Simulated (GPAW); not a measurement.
Runs of GPAW 26.7.0 on Ti. Symmetry: P6_3/mmc, No. 194, hexagonal system. The conventional cell has a = 2.950 Å, b = 2.950 Å, c = 4.680 Å, α = 90.00°, β = 90.00°, γ = 120.00°. Around Ti (site symmetry -6m2) lie 12 Ti at 2.89 to 2.95 Å. 

| task | level | potentials or basis | cell | k mesh | optimizer | fmax | max steps | target pressure | convergence | gap on the mesh (eV) | pressure (GPa) | relaxed volume (Å³/atom) |
| --- | --- | --- | --- | --- | --- | --- | --- | --- | --- | --- | --- | --- |
| relaxation of cell and atoms | PBEsol+D4 | PAW data sets generated in the run's folder for this functional, pw | relaxed to -1 GPa | 10 × 10 × 6 | LBFGS | 0.02 eV/Å | 60 | -1 GPa | density=1e-05 forces=0.0001 | none | -1.1 | - |
| relaxation of cell and atoms | revPBE+D3(BJ) | the program's PAW data sets (release 1.2.1) made for this functional, pw | relaxed | 10 × 10 × 6 | BFGS | 0.02 eV/Å | 100 | - | density=1e-05 forces=0.0001 | none | 0.0 | 16.01 |
| relaxation of cell and atoms | revPBE+D4 | the program's PAW data sets (release 1.2.1) made for this functional, pw | relaxed to 10 GPa | 10 × 10 × 6 | FIRE | 0.05 eV/Å | 100 | 10 GPa | density=1e-05 forces=0.0001 | none | 10.4 | - |
| band structure | M06-L | GPAW PAW data sets (gpaw-data 1.2.1), pw | as given | 7 × 7 × 4 | - | - | - | - | - | - | (b) | - |
| relaxation of cell and atoms | BLYP+D4 | PAW data sets generated in the run's folder for this functional, pw | relaxed | 10 × 10 × 6 | FIRE | 0.02 eV/Å | 100 | - | density=1e-05 forces=0.0001 | none | 0.0 | (a) |
| relaxation of cell and atoms | BLYP+D3(BJ) | PAW data sets generated in the run's folder for this functional, pw | relaxed | 10 × 10 × 6 | LBFGS | 0.02 eV/Å | 60 | - | density=1e-05 forces=0.0001 | none | -0.1 | 15.57 |
| relaxation of cell and atoms | RPBE+D3(BJ) | the program's PAW data sets (release 1.2.1) made for this functional, pw | relaxed to 5 GPa | 10 × 10 × 6 | FIRE | 0.01 eV/Å | 40 | 5 GPa | density=1e-05 forces=0.0001 | none | 5.0 | - |
| relaxation of cell and atoms | PBEsol+D3(BJ) | PAW data sets generated in the run's folder for this functional, pw | relaxed | 10 × 10 × 6 | FIRE | 0.05 eV/Å | 100 | - | density=1e-05 forces=0.0001 | none | -0.4 | 15.88 |

Alike in all rows: no spin polarisation; cutoff (eV) 600; smearing fermi-dirac 0.05 eV.

Q: Estimate the missing entries.

A: (a) 17.14; (b) -2.1.

Caveats: the real-space grid changes only in steps as the cell moves (some runs); pairwise dispersion overbinds metals, which lowers pressure and volume (some runs); the PAW data sets were made with another functional, which shifts forces and pressure a little (some runs); the volume moved by -12 % from the deposited cell, more than functionals usually miss (some runs); the volume moved by over 15 % at a fixed basis, so the end points are rough (some runs).

A gap of «none» marks a metal or a gap under the smearing width.

Runs at the PBE level aren't shown here.

Cost: 8 timed runs behind this (inputs of 2 atoms) needed 2.2 to 9.4 min of wall time each (median 5 min), on one thread of Arm Neoverse V1. Among them: BLYP+D3(BJ) cell relaxation, 2.2 min; revPBE+D3(BJ) cell relaxation, 3.2 min; revPBE+D4 cell relaxation, 3.7 min; BLYP+D4 cell relaxation, 6.3 min; M06-L band structure, 8.8 min; RPBE+D3(BJ) cell relaxation, 9.4 min. Each time covers all that its run computed. The hosts were shared with other jobs.
